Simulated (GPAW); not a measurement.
The system is ScAl3.

```xyz
4
Lattice="4.0878 0.0000 0.0000 0.0000 4.0878 0.0000 0.0000 0.0000 4.0878" Properties=species:S:1:pos:R:3 pbc="T T T"
Sc    0.0000    0.0000    0.0000
Al    2.0439    2.0439    0.0000
Al    0.0000    2.0439    2.0439
Al    2.0439    0.0000    2.0439
```

The cell is a database's computed one.

```yaml
Program: GPAW 26.7.0
Task: relaxation of cell and atoms
Functional: PBE
Dispersion: D4
Potentials_or_basis: GPAW PAW data sets (gpaw-data 1.2.1)
Cutoff: 600 eV
Basis: pw
k_mesh: 7 × 7 × 7
Occupations: fermi-dirac, width 0.05 eV
Spin: no spin polarisation
```

At the start: pressure -2.0 GPa; volume 17.08 Å³/atom.

Q: How do energy, volume and symmetry change on relaxing?

A: Over 3 steps the energy falls by 2.4 meV/atom and the volume is 16.69 Å³/atom (-2.2 %); space group Pm-3m (No. 221, to 0.05 Å).

Step by step:
| step | energy change (eV) | largest force (eV/Å) | pressure (GPa) | volume (Å³) |
| --- | --- | --- | --- | --- |
| 1 | 0.0000 | 0.0000 | -2.01 | 68.31 |
| 2 | -0.0019 | 0.0000 | -1.81 | 68.15 |
| 3 | -0.0096 | 0.0000 | 0.04 | 66.78 |

Final structure:
```
CELL_PARAMETERS angstrom
4.05703 0.00000 0.00000
0.00000 4.05703 0.00000
0.00000 0.00000 4.05703
ATOMIC_POSITIONS crystal
Sc 0.00000 0.00000 0.00000
Al 0.50000 0.50000 0.00000
Al 0.00000 0.50000 0.50000
Al 0.50000 0.00000 0.50000
```

Caveat: the real-space grid changes only in steps as the cell moves; pairwise dispersion overbinds metals, which lowers pressure and volume.

The PBE+D4 cell relaxation behind this (4 atoms in its input) needed 57 s of wall time on one thread of Arm Neoverse V1. The host was shared, so the time is rough.
